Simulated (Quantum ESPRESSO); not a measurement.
# GeSe (Fm-3m) in Quantum ESPRESSO: reference runs, part 2 of 2

Quantum ESPRESSO 7.5.

### 3 Single point, PBE (atoms moved at random, drawn with an rms of 0.05 Å)

Contents of pw.in:

```
&CONTROL
  calculation = 'scf'
  prefix = 'pwscf'
  outdir = './tmp'
  pseudo_dir = './pseudo'
  tprnfor = .true.
  tstress = .true.
  disk_io = 'nowf'
/
&SYSTEM
  ibrav = 0
  nat = 2
  ntyp = 2
  ecutwfc = 55
  ecutrho = 440
  nbnd = 16
  occupations = 'smearing'
  smearing = 'fd'
  degauss = 0.00367493
/
&ELECTRONS
  conv_thr = 4d-10
  electron_maxstep = 120
  mixing_beta = 0.5
/
ATOMIC_SPECIES
Se    78.9710 Se_pbe_v1.uspp.F.UPF
Ge    72.6300 ge_pbe_v1.4.uspp.F.UPF
CELL_PARAMETERS angstrom
   0.0000000000    2.8084536552    2.8084536552
   2.8084536552    0.0000000000    2.8084536552
   2.8084536552    2.8084536552    0.0000000000
ATOMIC_POSITIONS crystal
Se     0.5097740000    0.4811910000    0.5041580000
Ge    -0.0205410000    0.0114870000   -0.0035740000
K_POINTS automatic
8 8 8 0 0 0
```

Potentials or basis: SSSP 1.3 efficiency PBE.

The run is started by

```
OMP_NUM_THREADS=1 pw.x -in pw.in > pw.out
```

pw.out:

```text
This program is part of the open-source Quantum ESPRESSO suite
     for quantum simulation of materials; please cite
         "P. Giannozzi et al., J. Phys.:Condens. Matter 21 395502 (2009);
         "P. Giannozzi et al., J. Phys.:Condens. Matter 29 465901 (2017);
         "P. Giannozzi et al., J. Chem. Phys. 152 154105 (2020);
     in publications or presentations arising from this work. More details at

     Subspace diagonalization in iterative solution of the eigenvalue problem:
     a serial algorithm will be used

     G-vector sticks info
     --------------------
     sticks:   dense  smooth     PW     G-vecs:    dense   smooth      PW
     Sum        1711     847    253                46367    16457    2733

     Using Slab Decomposition

     bravais-lattice index     =            0
     lattice parameter (alat)  =       7.5055  a.u.
     unit-cell volume          =     298.9705 (a.u.)^3
     number of atoms/cell      =            2
     number of atomic types    =            2
     number of electrons       =        20.00
     number of Kohn-Sham states=           16
     kinetic-energy cutoff     =      55.0000  Ry
     charge density cutoff     =     440.0000  Ry
     scf convergence threshold =      4.0E-10
     mixing beta               =       0.5000
     number of iterations used =            8  plain     mixing
     Exchange-correlation=  SLA  PW   PBX  PBC
                           (   1   4   3   4   0   0   0)

     celldm(1)=   7.505526  celldm(2)=   0.000000  celldm(3)=   0.000000
     celldm(4)=   0.000000  celldm(5)=   0.000000  celldm(6)=   0.000000

     crystal axes: (cart. coord. in units of alat)
               a(1) = (   0.000000   0.707107   0.707107 )
               a(2) = (   0.707107   0.000000   0.707107 )
               a(3) = (   0.707107   0.707107   0.000000 )

     reciprocal axes: (cart. coord. in units 2 pi/alat)
               b(1) = ( -0.707107  0.707107  0.707107 )
               b(2) = (  0.707107 -0.707107  0.707107 )
               b(3) = (  0.707107  0.707107 -0.707107 )

     PseudoPot. # 1 for Se read from file:
     Se_pbe_v1.uspp.F.UPF
     Pseudo is Ultrasoft + core correction, Zval =  6.0
     Generated by new atomic code, or converted to UPF format
     Using radial grid of  877 points,  6 beta functions with:
                l(1) =   0
                l(2) =   0
                l(3) =   1
                l(4) =   1
                l(5) =   2
                l(6) =   2
     Q(r) pseudized with  8 coefficients,  rinner =    1.300   1.300   1.300
                                                       1.300   1.300

     PseudoPot. # 2 for Ge read from file:
     ge_pbe_v1.4.uspp.F.UPF
     Pseudo is Ultrasoft + core correction, Zval = 14.0
     Generated by new atomic code, or converted to UPF format
     Using radial grid of  873 points,  6 beta functions with:
                l(1) =   0
                l(2) =   0
                l(3) =   1
                l(4) =   1
                l(5) =   2
                l(6) =   2
     Q(r) pseudized with  8 coefficients,  rinner =    1.400   1.400   1.400
                                                       1.400   1.400

     atomic species   valence    mass     pseudopotential
     Se                6.00    78.97100     Se( 1.00)
     Ge               14.00    72.63000     Ge( 1.00)

     No symmetry found

   Cartesian axes

     site n.     atom                  positions (alat units)
         1        Se     tau(   1) = (   0.6967470   0.7169582   0.7007181  )
         2        Ge     tau(   2) = (   0.0055953  -0.0170519  -0.0064021  )

     number of k points=   260  Fermi-Dirac smearing, width (Ry)=  0.0037

     Number of k-points >= 100: set verbosity='high' to print them.

     Dense  grid:    46367 G-vectors     FFT dimensions: (  54,  54,  54)

     Smooth grid:    16457 G-vectors     FFT dimensions: (  36,  36,  36)

     Initial potential from superposition of free atoms

     starting charge      19.9991, renormalised to      20.0000
     Starting wfcs are   13 randomized atomic wfcs +    3 random wfcs

     Self-consistent Calculation

     iteration #  1     ecut=    55.00 Ry     beta= 0.50
     Davidson diagonalization with overlap
     ethr =  1.00E-02,  avg # of iterations =  5.0

     Threshold (ethr) on eigenvalues was too large:
     Diagonalizing with lowered threshold

     Davidson diagonalization with overlap
     ethr =  1.33E-04,  avg # of iterations =  3.6

     total energy              =    -257.27821415 Ry
     estimated scf accuracy    <       0.02618839 Ry

     iteration #  2     ecut=    55.00 Ry     beta= 0.50
     Davidson diagonalization with overlap
     ethr =  1.31E-04,  avg # of iterations =  2.0

     total energy              =    -257.28450869 Ry
     estimated scf accuracy    <       0.00293574 Ry

     iteration #  3     ecut=    55.00 Ry     beta= 0.50
     Davidson diagonalization with overlap
     ethr =  1.47E-05,  avg # of iterations =  2.6

     total energy              =    -257.28508936 Ry
     estimated scf accuracy    <       0.00041566 Ry

     iteration #  4     ecut=    55.00 Ry     beta= 0.50
     Davidson diagonalization with overlap
     ethr =  2.08E-06,  avg # of iterations =  3.8

     total energy              =    -257.28512385 Ry
     estimated scf accuracy    <       0.00000254 Ry

     iteration #  5     ecut=    55.00 Ry     beta= 0.50
     Davidson diagonalization with overlap
     ethr =  1.27E-08,  avg # of iterations =  5.0

     total energy              =    -257.28513450 Ry
     estimated scf accuracy    <       0.00000024 Ry

     iteration #  6     ecut=    55.00 Ry     beta= 0.50
     Davidson diagonalization with overlap
     ethr =  1.19E-09,  avg # of iterations =  2.9

     total energy              =    -257.28513457 Ry
     estimated scf accuracy    <       0.00000001 Ry

     iteration #  7     ecut=    55.00 Ry     beta= 0.50
     Davidson diagonalization with overlap
     ethr =  5.48E-11,  avg # of iterations =  3.9

     total energy              =    -257.28513458 Ry
     estimated scf accuracy    <          8.0E-10 Ry

     iteration #  8     ecut=    55.00 Ry     beta= 0.50
     Davidson diagonalization with overlap
     ethr =  4.01E-12,  avg # of iterations =  2.6

     End of self-consistent calculation

     Number of k-points >= 100: set verbosity='high' to print the bands.

     the Fermi energy is     8.4300 ev

!    total energy              =    -257.28513458 Ry
     estimated scf accuracy    <          6.4E-11 Ry
     smearing contrib. (-TS)   =      -0.00002568 Ry
     internal energy E=F+TS    =    -257.28510890 Ry

     The total energy is F=E-TS. E is the sum of the following terms:
     one-electron contribution =    -136.31775216 Ry
     hartree contribution      =      84.35771644 Ry
     xc contribution           =     -87.93053868 Ry
     ewald contribution        =    -117.39453450 Ry

     convergence has been achieved in   8 iterations

     Forces acting on atoms (cartesian axes, Ry/au):

     atom    1 type  1   force =    -0.00166637    0.00302015    0.00000148
     atom    2 type  2   force =     0.00166637   -0.00302015   -0.00000148

     Total force =     0.004878     Total SCF correction =     0.000006

     Computing stress (Cartesian axis) and pressure

          total   stress  (Ry/bohr**3)                   (kbar)     P=       17.36
   0.00011581  -0.00001604  -0.00000001           17.04       -2.36       -0.00
  -0.00001604   0.00012924   0.00000001           -2.36       19.01        0.00
  -0.00000001   0.00000001   0.00010904           -0.00        0.00       16.04

=------------------------------------------------------------------------------=
   JOB DONE.
=------------------------------------------------------------------------------=
```

It took 98 s on 1 thread of Intel Xeon Platinum 8488C (Sapphire Rapids), shared host; peak memory 0.34 GiB.

Results:

```yaml
Free_energy: -3500.5426 eV
Pressure: 1.7 GPa
Largest_force: 0.089 eV/Å
Band_gap_on_the_k_mesh: 0.18 eV, direct
```

Forces in eV/Å, atoms in the order of the input:
```
Se  -0.043  0.078  0.000
Ge   0.043 -0.078  0.000
```

Levels at points of the mesh, in eV from the valence-band top:
```
             k point  band 6  band 7  band 8  band 9  band 10  band 11  band 12  band 13  band 14  band 15
  (0.00, 0.00, 0.00)  -14.96   -5.48   -2.39   -2.33    -2.32     3.91     3.93     4.10     5.98     6.13
 (0.00, 0.00, -0.50)  -13.48   -9.55   -2.18   -2.14     0.00     0.18     0.69     0.75     9.36    10.84
(0.00, -0.50, -0.50)  -13.17   -7.43   -6.33   -4.19    -4.18     2.69     5.67     5.73     6.94    10.88
  (0.50, 0.50, 0.50)  -13.48   -9.55   -2.18   -2.14     0.00     0.18     0.69     0.75     9.36    10.84
 (-0.50, 0.00, 0.00)  -13.50   -9.50   -2.19   -2.10    -0.20     0.36     0.64     0.72     9.30    10.95
 (0.00, -0.50, 0.00)  -13.50   -9.50   -2.19   -2.10    -0.20     0.36     0.64     0.72     9.30    10.95
(-0.50, 0.00, -0.50)  -13.16   -7.55   -6.21   -4.19    -4.19     2.76     5.64     5.66     6.98    10.89
(-0.50, -0.50, 0.00)  -13.17   -7.35   -6.41   -4.22    -4.14     2.66     5.66     5.78     6.93    10.87
```

### 4 Single point, PBE, 20.82 Å³/atom

pw.in: that of step 3 with these lines changed.

```diff
@@ -29,8 +29,8 @@
 CELL_PARAMETERS angstrom
-   0.0000000000    2.8084536552    2.8084536552
-   2.8084536552    0.0000000000    2.8084536552
-   2.8084536552    2.8084536552    0.0000000000
+   0.0000000000    2.7511221876    2.7511221876
+   2.7511221876    0.0000000000    2.7511221876
+   2.7511221876    2.7511221876    0.0000000000
 ATOMIC_POSITIONS crystal
-Se     0.5097740000    0.4811910000    0.5041580000
-Ge    -0.0205410000    0.0114870000   -0.0035740000
+Se     0.5000000000    0.5000000000    0.5000000000
+Ge     0.0000000000    0.0000000000    0.0000000000
 K_POINTS automatic
```

The run is started by

```
OMP_NUM_THREADS=1 pw.x -in pw.in > pw.out
```

Wall time 18 s (1 thread of Intel Xeon Platinum 8488C (Sapphire Rapids), shared host); peak memory 0.22 GiB.

The run converged. Its results:

| Quantity | Value |
| --- | --- |
| Free energy | -3500.4756 eV |
| Pressure | 5.9 GPa |
| Band gap on the k mesh | 0.36 eV, direct |

### 5 Single point, PBE, 21.27 Å³/atom

pw.in: that of step 4 with these lines changed.

```diff
@@ -29,5 +29,5 @@
 CELL_PARAMETERS angstrom
-   0.0000000000    2.7511221876    2.7511221876
-   2.7511221876    0.0000000000    2.7511221876
-   2.7511221876    2.7511221876    0.0000000000
+   0.0000000000    2.7704969259    2.7704969259
+   2.7704969259    0.0000000000    2.7704969259
+   2.7704969259    2.7704969259    0.0000000000
 ATOMIC_POSITIONS crystal
```

The run is started by

```
OMP_NUM_THREADS=1 pw.x -in pw.in > pw.out
```

Run time: 20 s. Hardware: 1 thread of Intel Xeon Platinum 8488C (Sapphire Rapids), shared host; peak memory 0.22 GiB.

The run converged. Its results:

| Quantity | Value |
| --- | --- |
| Free energy | -3500.5038 eV |
| Pressure | 4.3 GPa |
| Band gap on the k mesh | 0.28 eV, direct |

### 6 Single point, PBE, 21.71 Å³/atom

pw.in: that of step 5 with these lines changed.

```diff
@@ -29,5 +29,5 @@
 CELL_PARAMETERS angstrom
-   0.0000000000    2.7704969259    2.7704969259
-   2.7704969259    0.0000000000    2.7704969259
-   2.7704969259    2.7704969259    0.0000000000
+   0.0000000000    2.7896044050    2.7896044050
+   2.7896044050    0.0000000000    2.7896044050
+   2.7896044050    2.7896044050    0.0000000000
 ATOMIC_POSITIONS crystal
```

Potentials or basis: SSSP 1.3 efficiency PBE.

The run is started by

```
OMP_NUM_THREADS=1 pw.x -in pw.in > pw.out
```

Wall time 20 s (1 thread of Intel Xeon Platinum 8488C (Sapphire Rapids), shared host); peak memory 0.22 GiB.

Results (log left out):

```
Free energy            : -3500.5233 eV
Pressure               : 2.8 GPa
Band gap on the k mesh : 0.21 eV, direct
```

### 7 Single point, PBE, 22.15 Å³/atom

pw.in: that of step 6 with these lines changed.

```diff
@@ -29,5 +29,5 @@
 CELL_PARAMETERS angstrom
-   0.0000000000    2.7896044050    2.7896044050
-   2.7896044050    0.0000000000    2.7896044050
-   2.7896044050    2.7896044050    0.0000000000
+   0.0000000000    2.8084536552    2.8084536552
+   2.8084536552    0.0000000000    2.8084536552
+   2.8084536552    2.8084536552    0.0000000000
 ATOMIC_POSITIONS crystal
```

The run is started by

```
OMP_NUM_THREADS=1 pw.x -in pw.in > pw.out
```

It took 20 s on 1 thread of Intel Xeon Platinum 8488C (Sapphire Rapids), shared host; peak memory 0.23 GiB.

It converged, with:

- Free energy: -3500.5350 eV
- Pressure: 1.4 GPa
- Band gap on the k mesh: 0.14 eV, direct

### 8 Single point, PBE, 22.59 Å³/atom

pw.in: that of step 7 with these lines changed.

```diff
@@ -29,5 +29,5 @@
 CELL_PARAMETERS angstrom
-   0.0000000000    2.8084536552    2.8084536552
-   2.8084536552    0.0000000000    2.8084536552
-   2.8084536552    2.8084536552    0.0000000000
+   0.0000000000    2.8270532281    2.8270532281
+   2.8270532281    0.0000000000    2.8270532281
+   2.8270532281    2.8270532281    0.0000000000
 ATOMIC_POSITIONS crystal
```

The run is started by

```
OMP_NUM_THREADS=1 pw.x -in pw.in > pw.out
```

Run time: 21 s. Hardware: 1 thread of Intel Xeon Platinum 8488C (Sapphire Rapids), shared host; peak memory 0.23 GiB.

Results (log left out):

- Free energy: -3500.5396 eV
- Pressure: 0.2 GPa
- Band gap on the k mesh: 0.07 eV, direct

### 9 Single point, PBE, 23.04 Å³/atom

pw.in: that of step 8 with these lines changed.

```diff
@@ -29,5 +29,5 @@
 CELL_PARAMETERS angstrom
-   0.0000000000    2.8270532281    2.8270532281
-   2.8270532281    0.0000000000    2.8270532281
-   2.8270532281    2.8270532281    0.0000000000
+   0.0000000000    2.8454112310    2.8454112310
+   2.8454112310    0.0000000000    2.8454112310
+   2.8454112310    2.8454112310    0.0000000000
 ATOMIC_POSITIONS crystal
```

Potentials or basis: SSSP 1.3 efficiency PBE.

The run is started by

```
OMP_NUM_THREADS=1 pw.x -in pw.in > pw.out
```

Run time: 21 s. Hardware: 1 thread of Intel Xeon Platinum 8488C (Sapphire Rapids), shared host; peak memory 0.24 GiB.

It converged, with:

| Item | Value |
| --- | --- |
| Free energy | -3500.5378 eV |
| Pressure | -0.8 GPa |
| Band gap on the k mesh | 0.01 eV, direct |

### 10 Single point, PBE, 23.48 Å³/atom

pw.in: that of step 9 with these lines changed.

```diff
@@ -29,5 +29,5 @@
 CELL_PARAMETERS angstrom
-   0.0000000000    2.8454112310    2.8454112310
-   2.8454112310    0.0000000000    2.8454112310
-   2.8454112310    2.8454112310    0.0000000000
+   0.0000000000    2.8635353580    2.8635353580
+   2.8635353580    0.0000000000    2.8635353580
+   2.8635353580    2.8635353580    0.0000000000
 ATOMIC_POSITIONS crystal
```

The run is started by

```
OMP_NUM_THREADS=1 pw.x -in pw.in > pw.out
```

It took 24 s on 1 thread of Intel Xeon Platinum 8488C (Sapphire Rapids), shared host; peak memory 0.24 GiB.

The run converged. Its results:

- Free energy: -3500.5304 eV
- Pressure: -1.8 GPa
- Band gap on the k mesh: 0.05 eV, direct

### 11 Equation of state, PBE

Potentials or basis: SSSP 1.3 efficiency PBE.

This step only gathers the single runs of the series.

What came out:

```
Equilibrium volume                      : 22.69 Å³/atom
Bulk modulus                            : 57 GPa
Pressure derivative of the bulk modulus : 4.4
```

Energy against volume, from the lowest point:
| volume (Å³/atom) | energy (meV/atom) |
| --- | --- |
| 20.822 | 31.99 |
| 21.265 | 17.87 |
| 21.708 | 8.13 |
| 22.151 | 2.30 |
| 22.594 | 0.00 |
| 23.037 | 0.86 |
| 23.481 | 4.58 |

### 12 Overview

| task | cell | gap on the mesh (eV) | pressure (GPa) |
| --- | --- | --- | --- |
| single point | as given | 0.14 | 1.4 |
| single point | atoms moved at random, drawn with an rms of 0.05 Å | 0.18 | 1.7 |
| equation of state | as given | - | - |

Alike in all rows: level PBE; potentials or basis SSSP 1.3 efficiency PBE; no spin polarisation; k mesh 8 × 8 × 8; cutoff (eV) 748; smearing fermi-dirac 0.05 eV.

Absolute energies hang on the potentials; compare differences alone.
